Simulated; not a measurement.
The following input was run with an electronic-structure code.

```yaml
crystal:
  lattice:
    - [1.965109438, 1.134556463, 6.4172648725]
    - [-1.965109438, 1.134556463, 6.4172648725]
    - [0.0, -2.2691129261, 6.4172648725]
  atoms:
    - { symbol: Ga, position: [0.9975557, 0.9975557, 0.9975557] }
    - { symbol: Ga, position: [0.50249104, 0.50249104, 0.50249104] }
    - { symbol: P, position: [0.636469524, 0.613570036, 0.62501978] }
    - { symbol: As, position: [0.12493347, 0.12493347, 0.12493347] }
basis:
  ecutwfc: 420
kpoints:
  mp_grid: { grid: [9, 9, 9] }
hamiltonian:
  xc: pbesol
scf:
  occupations: { method: gaussian, width: 0.02 }
output:
  forces: true
  stress: true
  eigenvalues: true
  write_density: true
  write_potential: true
  elf: true
  volumetric_format: npy
```

Launched with
```bash
dft run input.yaml --threads 1 --pin off --max-ram 1331MiB --backend cpu --events-out ev --progress --plain --runs-dir out
```

These are results of DFT PBEsol, scalar-relativistic, plane waves, PAW, not measurements.

Part of what the program printed, abridged:

```
Pseudopotentials: kind: paw
Pseudopotential: Ga, paw, valence charge 13, recommended cutoff 420 eV (normal)
Pseudopotential: P, paw, valence charge 5, recommended cutoff 420 eV (normal)
Pseudopotential: As, paw, valence charge 15, recommended cutoff 420 eV (normal)
Functional definition: PBEsol
Crystal: 4 atoms, lattice volume = 85.845 Å³
Basis set: ecut = 420 eV, 1701 PW (Γ), FFT grids on a1−a2, a2, −a2+a3, exchange–correlation on 54×96×54 points (8 copies of the dense FFT grid, shifted against one another)
Bands: 28, of which v1, the nominal top of the filled ones, is band 23 counted from 1 (22 counted from 0)
Symmetry: 1 space group operations
Space group: P1 (ITA 1), of the structure as read, at distance tolerance 4.4e-5 Å
k-points: 365 of 729 (time reversal used)
Initial density: superposition of atomic densities (neutral atoms: chi_scale 0, normalization atom), corrected by the library's trained network
Initial wavefunctions: pseudopotential atomic-orbital guess
Functional: x = pbesol(κ = 0.804, μ = 0.12345679), c = pbesol(β = 0.046)
SCF iter   1: F=—  HF=-13040.876579 eV  |F-HF|=—  |Δ(HF+E_count)|=         —  Δρ=4.07e-3  dr2=2.48e-2  ethr=1.77e-3  ⟨swp⟩=6.9  Hψ=45445  notcnv=0
SCF iter   2: F=—  HF=-13040.867823 eV  |F-HF|=—  |Δ(HF+E_count)|=   8.76e-3  Δρ=2.00e-3  dr2=5.05e-3  ethr=5.40e-5  ⟨swp⟩=2.9  Hψ=17416  notcnv=0  defer=365
SCF iter   3: F=—  HF=-13040.867123 eV  |F-HF|=—  |Δ(HF+E_count)|=   6.99e-4  Δρ=7.33e-4  dr2=5.27e-4  ethr=1.10e-5  ⟨swp⟩=2.1  Hψ=17914  notcnv=0  defer=365
SCF iter   4: F=—  HF=-13040.867000 eV  |F-HF|=—  |Δ(HF+E_count)|=   1.23e-4  Δρ=3.24e-4  dr2=1.57e-4  ethr=1.15e-6  ⟨swp⟩=2.0  Hψ=16989  notcnv=0  defer=365
SCF iter   5: F=—  HF=-13040.867028 eV  |F-HF|=—  |Δ(HF+E_count)|=   2.78e-5  Δρ=1.10e-4  dr2=1.49e-5  ethr=3.41e-7  ⟨swp⟩=2.0  Hψ=16432  notcnv=0  defer=365
SCF iter   6: F=—  HF=-13040.867043 eV  |F-HF|=—  |Δ(HF+E_count)|=   1.44e-5  Δρ=2.39e-5  dr2=4.96e-7  ethr=3.23e-8  ⟨swp⟩=3.0  Hψ=20621  notcnv=0  defer=365
SCF iter   7: F=—  HF=-13040.867043 eV  |F-HF|=—  |Δ(HF+E_count)|=   7.65e-7  Δρ=7.88e-6  dr2=5.43e-8  ethr=2.17e-10  ⟨swp⟩=14.2  Hψ=98856  notcnv=0
SCF iter   8: F=-13040.867043 eV  HF=-13040.867043 eV  |F-HF|=6.91e-9  |Δ(HF+E_count)|=   1.38e-8  Δρ=2.32e-6  dr2=2.84e-9  ethr=1.18e-10  ⟨swp⟩=8.1  Hψ=70621  notcnv=0
SCF 1 converged in 8 iterations: F = -13040.867043 eV  dr2 = 2.84e-9
SCF converged after 8 iterations
Free energy (F): -13040.867043 eV
Harris-Foulkes:  -13040.867043 eV  (|F-HF|=6.91e-9)
Internal energy: -13040.867043 eV  (E = F + TS)
E sigma→0 (E₀):  -13040.867043 eV
Fermi energy:    8.083948 eV
--- Per-component energies (eV) ---
  E_band       = -379.854365
  E_kinetic    = 405.240584
  E_local      = -6391.598122  (includes V_loc(G=0)·N_el)
  E_nonlocal   = 217.743972
  E_hartree    = 3122.315028
  E_xc         = -276.772738
  E_vxc        = -256.267531  (∫ρ·V_xc dr)
  E_paw        = -6246.462175  (= ΣΔE_a)
  E_vpaw       = -599.604348  (= ΣTr[D̂ρ^β])
  E_aug_tail   = -0.000233  (compensation charges beyond the density's cutoff)
  E_ewald      = -3874.071839
  E_core_change = 2.738480  (= ΣΔE_core)
  E_smearing   =  0.000000  (= −TS)
--- Forces (eV/Å), atoms counted from 1 ---
  atom   1  Ga     0.38210283    -0.02107821     0.00172273
  atom   2  Ga     0.02405887    -0.00082303     0.01517088
  atom   3  P     -0.41885932     0.02165137     0.00773298
  atom   4  As     0.01269616     0.00024980    -0.02462814
--- Stress (GPa, compression-positive) ---
       -0.368108      -0.417470       0.283761
       -0.417470      -0.405426      -0.028585
        0.283761      -0.028585      -0.351410
  P = ⅓ Tr σ = -0.3750 GPa (-3.750 kbar)
--- Band table (eV; the first three rows and the last of 365) ---
  k-point 0: bands = ["-27.4456", "-27.4430", "-27.4416", "-27.4322", "-27.4319", "-7.2758", "-7.2172", "-7.2087", "-7.1416", "-7.1399", "-7.1141", "-7.0652", "-7.0641", "-6.9912", "-6.9897", "-5.1059", "-3.1619", "0.8480", "6.2189", "6.3912", "7.4920", "7.5812", "7.6365", "8.5314", "8.7831", "11.1607", "11.2757", "11.3230"]
  k-point 1: bands = ["-27.4455", "-27.4430", "-27.4415", "-27.4322", "-27.4318", "-7.2758", "-7.2192", "-7.2075", "-7.1429", "-7.1396", "-7.1137", "-7.0681", "-7.0612", "-6.9929", "-6.9902", "-4.9657", "-3.0686", "0.9362", "5.3416", "6.1221", "6.2524", "7.2256", "7.2909", "9.4540", "9.7389", "11.0456", "11.6496", "11.7483"]
  k-point 2: bands = ["-27.4452", "-27.4430", "-27.4415", "-27.4322", "-27.4315", "-7.2791", "-7.2272", "-7.1996", "-7.1470", "-7.1368", "-7.1183", "-7.0692", "-7.0529", "-6.9982", "-6.9896", "-4.5611", "-2.8199", "1.1161", "4.0111", "4.5090", "5.7805", "6.5587", "6.6389", "9.9079", "10.3093", "11.0132", "12.4610", "12.6772"]
  k-point 364: bands = ["-27.4449", "-27.4425", "-27.4417", "-27.4323", "-27.4308", "-7.2968", "-7.2367", "-7.1898", "-7.1566", "-7.1301", "-7.1274", "-7.0591", "-7.0397", "-7.0057", "-6.9855", "-3.1360", "-2.7519", "1.1099", "1.7171", "4.1764", "4.5611", "5.1786", "5.8028", "9.4072", "10.0299", "11.1561", "12.5735", "13.8259"]
```

Self-consistency was reached.

The PBEsol single point behind this (4 atoms in its input) needed 3.7 min of wall time on one thread (processor not recorded). The program was a development build.
